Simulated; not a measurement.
Crystal: HfPbO3.

```
Pb Hf O
1.0
     4.15548    0.00000    0.00000
     0.00000    4.15548    0.00000
     0.00000    0.00000    4.15548
Pb Hf O
1 1 3
Cartesian
  0.0000 0.0000 0.0000
  2.0777 2.0777 2.0777
  2.0777 2.0777 0.0000
  2.0777 0.0000 2.0777
  0.0000 2.0777 2.0777
```

The cell comes from a database or a generator and needn't be the stable form of this composition.

Base run:

| Property | Result |
| --- | --- |
| Program | unnamed code |
| Functional | PBEsol |
| Potentials or basis | built-in PAW |
| Cutoff | 420 eV (not typed: the program's choice for these potentials) |
| k mesh | 7 × 7 × 7 |
| Occupations | fermi-dirac, width 0.05 eV |
| Spin | no spin polarisation |
| Hubbard terms | Hf d U = 2 eV |

Its results: band gap on the k mesh 2.59 eV, indirect (least direct gap 2.72 eV); pressure -3.3 GPa.

Q: The run is repeated on the same cell with these changes: hubbard terms from Hf d U = 2 eV to Hf d U = 8 eV. What comes out?

A: Band gap on the k mesh 2.50 eV, indirect (least direct gap 2.66 eV); pressure 1.0 GPa.

Caveats: odd divisions of the mesh miss points on the zone boundary, where band edges often lie, so the gap on the mesh can be too wide; spin-orbit coupling is left out, which as a rule narrows the gap of such compounds by several tenths of an eV; the PAW data sets come from PBE, with cores solved anew for the run's functional, which leaves a small shift of forces and pressure.

A k mesh can miss the band edges.

Timing: of two timed runs behind this (inputs of 5 atoms), the shorter needed 7.3 s of wall time and the longer 7.4 s, on 2 threads of Arm Neoverse V2. Launch command: `dft run input.yaml --threads 2 --pin off --max-ram 5632MiB --backend cpu --events-out ev --progress --plain --runs-dir out`. The hosts were shared with other jobs. The program was a development build.
